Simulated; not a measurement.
**Sn2Ir: the effect of functional**

Crystal: Sn2Ir.

```
Ir Sn
1.0
     0.00000    3.18999    3.18999
     3.18999    0.00000    3.18999
     3.18999    3.18999    0.00000
Ir Sn
1 2
Direct
  0.00000 0.00000 0.00000
  0.75000 0.75000 0.75000
  0.25000 0.25000 0.25000
```

The cell isn't the ideal one: volume scaled by 1.02.

Alike in all runs:

```yaml
Program: an electronic-structure code
Task: single point
Potentials_or_basis: all-electron LAPW, scalar-relativistic
Basis_error_allowed: 0.002 eV/atom
k_mesh: 7 × 7 × 7
Occupations: fermi-dirac, width 0.05 eV
Spin: no spin polarisation
```

```csv
functional,cutoff,pressure (GPa)
LDA,249 eV (chosen from the basis error),?
PBEsol,248 eV (chosen from the basis error),-2.2
r2SCAN,248 eV (chosen from the basis error),-1.1
```

Task: What does the run with functional LDA give?

Result: Pressure -4.6 GPa.

Timing: 3 timed runs behind this (inputs of 3 atoms) took 7.9 to 12 s of wall time each, on 2 threads of Arm Neoverse V2. The hosts were shared, and the program was a development build.
